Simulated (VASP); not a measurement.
# GaBi (F-43m) in VASP: relaxation of cell and atoms with PBEsol

Aim: the relaxation of cell and atoms of GaBi with PBEsol.

Everything below comes from runs of VASP 6.6.1. Logs are shortened: lines on timing, memory, paths and dates and some standing lists are left out, and cuts for length are marked.

## 1. The structure

It takes space group F-43m (No. 216, cubic). The conventional cell has a = 6.331 Å, b = 6.331 Å, c = 6.331 Å, α = 90.00°, β = 90.00°, γ = 90.00°. Around Ga (site symmetry -43m) lie 4 Bi at 2.74 Å. Around Bi (site symmetry -43m) lie 4 Ga at 2.74 Å.

The cell comes from a database or a generator and needn't be the stable form of this composition.

## 2. Relaxation of cell and atoms, PBEsol

The input, INCAR:

```
ALGO     = Normal         # electronic algorithm
EDIFF    = 1E-7           # SCF threshold, eV
EDIFFG   = -0.005         # ionic threshold
ENCUT    = 600            # plane-wave cutoff, eV
GGA      = PS             # functional
IBRION   = 2              # ionic algorithm
ISIF     = 3              # what is computed and relaxed
ISMEAR   = 0              # smearing method
LASPH    = True           # aspherical terms in the spheres
LCHARG   = False          # write CHGCAR
LREAL    = False          # projectors in reciprocal space
LWAVE    = False          # write WAVECAR
NELM     = 80             # most SCF steps
NSW      = 90             # ionic steps
PREC     = Accurate       # precision mode
SIGMA    = 0.03           # smearing width, eV
```

The input, KPOINTS:

```
k-points
0
Gamma
  10 10 10
```

The input, POSCAR:

```
GaBi                                    
1.0
   -0.0000000000      3.1652912319      3.1652912319
    3.1652912319      0.0000000000      3.1652912319
    3.1652912319      3.1652912319     -0.0000000000
  Ga              Bi            
     1     1
Direct
     0.2500000000000000    0.2500000000000000    0.2500000000000000
     1.0000000000000000    1.0000000000000000    1.0000000000000000
```

Potentials or basis: VASP PAW PBE potentials, release 64 (Ga_d, Bi_d).

Launch:

```console
> cat potpaw_PBE.64/Ga_d/POTCAR potpaw_PBE.64/Bi_d/POTCAR > POTCAR
> mpirun -np 1 vasp_std > vasp.out
```

OUTCAR:

```text
EDIFF = 1E-7
   EDIFFG = -0.005
   ENCUT = 600
   GGA = PS
   IBRION = 2
   ISIF = 3
   ISMEAR = 0
   LASPH = True
   LREAL = False
   NELM = 80
   NSW = 90
   PREC = Accurate

 ion  position               nearest neighbor table
   1  0.250  0.250  0.250-   2 2.74   2 2.74   2 2.74   2 2.74
   2  0.000  0.000  0.000-   1 2.74   1 2.74   1 2.74   1 2.74

  LATTYP: Found a face centered cubic cell.
 ALAT       =     6.3305824638

  Lattice vectors:

 A1 = (   0.0000000000,   3.1652912319,   3.1652912319)
 A2 = (   3.1652912319,   0.0000000000,   3.1652912319)
 A3 = (   3.1652912319,   3.1652912319,   0.0000000000)

Analysis of symmetry for initial positions (statically):
=====================================================================
 Subroutine PRICEL returns:
 Original cell was already a primitive cell.

 Routine SETGRP: Setting up the symmetry group for a
 face centered cubic supercell.

 Subroutine GETGRP returns: Found 24 space group operations
 (whereof 24 operations were pure point group operations)
 out of a pool of 48 trial point group operations.

The static configuration has the point symmetry T_d .

Analysis of symmetry for dynamics (positions and initial velocities):
=====================================================================
 Subroutine PRICEL returns:
 Original cell was already a primitive cell.

 Routine SETGRP: Setting up the symmetry group for a
 face centered cubic supercell.

 Subroutine GETGRP returns: Found 24 space group operations
 (whereof 24 operations were pure point group operations)
 out of a pool of 48 trial point group operations.

The dynamic configuration has the point symmetry T_d .

 Subroutine INISYM returns: Found 24 space group operations
 (whereof 24 operations are pure point group operations),
 and found     1 'primitive' translations

----------------------------------------------------------------------------------------

                                     Primitive cell

  volume of cell :      63.4265

  direct lattice vectors                    reciprocal lattice vectors
     0.000000000  3.165291232  3.165291232    -0.157963348  0.157963348  0.157963348
     3.165291232  0.000000000  3.165291232     0.157963348 -0.157963348  0.157963348
     3.165291232  3.165291232  0.000000000     0.157963348  0.157963348 -0.157963348

  length of vectors
[... 92 lines left out ...]
   PSTRESS=    0.0 pullay stress
   NELECT =      28.0000    total number of electrons
   NUPDOWN=      -1.0000    fix difference up-down
   EMIN   =  10.00;   EMAX   =-10.00  energy-range for DOS
   EFERMI =   0.00;   METHOD = LEGACY
   ISMEAR =     0;   SIGMA  =   0.03  broadening in eV -4-tet -1-fermi 0-gaus
   EFERMI_NEDOS =   21; number of points for ismear=-14 and -15
   IALGO  =     38    algorithm
   IMIX   =      4    mixing-type and parameters
     AMIX     =   0.40;   BMIX     =  1.00
     AMIX_MAG =   1.60;   BMIX_MAG =  1.00
  volume/ion in A,a.u.               =      31.71       214.01
  Fermi-wavevector in a.u.,A,eV,Ry     =   1.246533  2.355606 21.141343  1.553845
  Thomas-Fermi vector in A             =   2.380706
   LORBIT       =      0    0 simple, 1 ext, 2 COOP (PROOUT), +10 PAW based schemes
   GGA     = PS    functional components
   LHFCALC =     F    Hartree Fock is set to
   AEXX    =    0.0000 exact exchange contribution
   IVDW    =     0    specifies the selected vdW correction
   LEPSILON=     F    determine dielectric tensor
   LRPA    =     F    only Hartree local field effects (RPA)
 conjugate gradient relaxation of ions
 non-spin polarized calculation
 Gauss-broadening in eV      SIGMA  =   0.03
  energy-cutoff  :      600.00
  volume of cell :       63.43
 maximum number of plane-waves:      2154
   NGX = 17   NGY = 17   NGZ = 17

--------------------------------------- Ionic step        1  -------------------------------------------

 number of electron      28.0000010 magnetization

 Free energy of the ion-electron system (eV)
  ---------------------------------------------------
  ext. energy  EPLUGINS =         0.00000000
  ---------------------------------------------------
  free energy    TOTEN  =        -7.54917687 eV

  energy without entropy =       -7.54871202  energy(sigma->0) =       -7.54894444

------------------------ aborting loop because EDIFF is reached ----------------------------------------

  FORCE on cell =-STRESS in cart. coord.  units (eV):
  Direction    XX          YY          ZZ          XY          YZ          ZX
  --------------------------------------------------------------------------------------
  -------------------------------------------------------------------------------------
  Total        0.0151382      0.0151382      0.0151382      0.0000000      0.0000000     -0.0000000
  in kB        0.3823959      0.3823959      0.3823959      0.0000000      0.0000000     -0.0000000
  external PRESSURE =       0.3823959 kB  Pullay stress =       0.0000000 kB
[... 131 lines left out ...]
--------------------------------------- Ionic step        5  -------------------------------------------

 number of electron      28.0000010 magnetization

 Free energy of the ion-electron system (eV)
  ---------------------------------------------------
  ext. energy  EPLUGINS =         0.00000000
  ---------------------------------------------------
  free energy    TOTEN  =        -7.54918067 eV

  energy without entropy =       -7.54870921  energy(sigma->0) =       -7.54894494

 E-fermi :   4.3764     XC(G=0):  -9.2098

 val. band max:        4.3593834421   @ k =  -0.1000   0.1000   0.0000
 cond. band min:       4.3769590729   @ k =   0.1000   0.0000   0.0000
 fundamental gap:      0.0175756308
 Fermi energy:         4.3764199831

 k-point     1 :       0.0000    0.0000    0.0000
  band No.  band energies     occupation
      1     -18.1164      2.00000
      2     -18.1164      2.00000
      3     -18.1164      2.00000
      4     -18.0793      2.00000
      5     -18.0793      2.00000
      6     -10.5880      2.00000
[... 481 lines left out ...]
      5     -18.0726      2.00000
      6     -10.6376      2.00000
[... 10 lines left out ...]
     17      10.2441      0.00000
     18      10.9148      0.00000

 [... further k-points ...]

------------------------ aborting loop because EDIFF is reached ----------------------------------------

  FORCE on cell =-STRESS in cart. coord.  units (eV):
  Direction    XX          YY          ZZ          XY          YZ          ZX
  --------------------------------------------------------------------------------------
  -------------------------------------------------------------------------------------
  Total        0.0043480      0.0043480      0.0043480      0.0000000      0.0000000      0.0000000
  in kB        0.1096845      0.1096845      0.1096845      0.0000000      0.0000000      0.0000000
  external PRESSURE =       0.1096845 kB  Pullay stress =       0.0000000 kB
[... 17 lines left out ...]
  FREE ENERGIE OF THE ION-ELECTRON SYSTEM (eV)
  ---------------------------------------------------
  free  energy   TOTEN  =        -7.5491806717 eV

  energy  without entropy=       -7.5487092101  energy(sigma->0) =       -7.54894494

 reached required accuracy - stopping structural energy minimisation
```

OSZICAR:

```text
N       E                     dE             d eps       ncg     rms          rms(c)
DAV:   1     0.219810098157E+03    0.21981E+03   -0.16151E+04  1692   0.243E+03
DAV:   2     0.110824261167E+02   -0.20873E+03   -0.20649E+03  1710   0.464E+02
DAV:   3    -0.706120882766E+01   -0.18144E+02   -0.18022E+02  2028   0.143E+02
DAV:   4    -0.759524651784E+01   -0.53404E+00   -0.53309E+00  1938   0.255E+01
[... 38 lines left out ...]
       N       E                     dE             d eps       ncg     rms          rms(c)
DAV:   1    -0.754920660031E+01   -0.28811E-04   -0.55680E-04  1992   0.397E-01    0.278E-02
DAV:   2    -0.754918494609E+01    0.21654E-04   -0.42992E-05  2090   0.119E-01    0.119E-02
DAV:   3    -0.754918067830E+01    0.42678E-05   -0.13988E-05  2260   0.573E-02    0.221E-03
DAV:   4    -0.754918067167E+01    0.66375E-08   -0.45091E-07  1698   0.887E-03
   5 F= -.75491807E+01 E0= -.75489449E+01  d E =-.380358E-05
```

It took 77 s on 1 thread of Intel Xeon 6975P-C (Granite Rapids), shared host; peak memory 0.25 GiB.

What came out:

```
Free energy                            : -7.5492 eV
Relaxed volume                         : 31.76 Å³/atom
Relaxed cell                           : a = 4.478 Å, b = 4.478 Å, c = 4.478 Å, α = 60.00°, β = 60.00°, γ = 60.00°
Space group after relaxing (to 0.05 Å) : F-43m (No. 216)
Energy gained by relaxing              : 0.0 meV/atom
Ionic steps                            : 5
Pressure after relaxing                : 0.0 GPa
Band gap on the k mesh                 : none (metal or under the smearing width)
```

Final structure:
```
CELL_PARAMETERS angstrom
0.00000 3.16672 3.16672
3.16672 0.00000 3.16672
3.16672 3.16672 0.00000
ATOMIC_POSITIONS crystal
Ga 0.25000 0.25000 0.25000
Bi 0.00000 0.00000 0.00000
```

Levels at points of the mesh, in eV from the Fermi level:
```csv
k point,band 10,band 11,band 12,band 13,band 14,band 15,band 16,band 17,band 18
"(0.00, 0.00, 0.00)",-14.93,-12.22,-1.68,0.17,0.17,0.17,2.83,2.83,2.83
"(0.50, 0.00, 0.00)",-14.93,-11.03,-6.24,-0.97,-0.97,-0.25,3.84,3.84,6.03
"(0.50, 0.50, 0.00)",-14.93,-10.55,-6.57,-2.33,-2.33,0.97,1.08,8.27,8.27
```

Caveat: the PAW data sets were made with another functional, which shifts forces and pressure a little; spin-orbit coupling is left out, which moves the levels of the heavy elements.
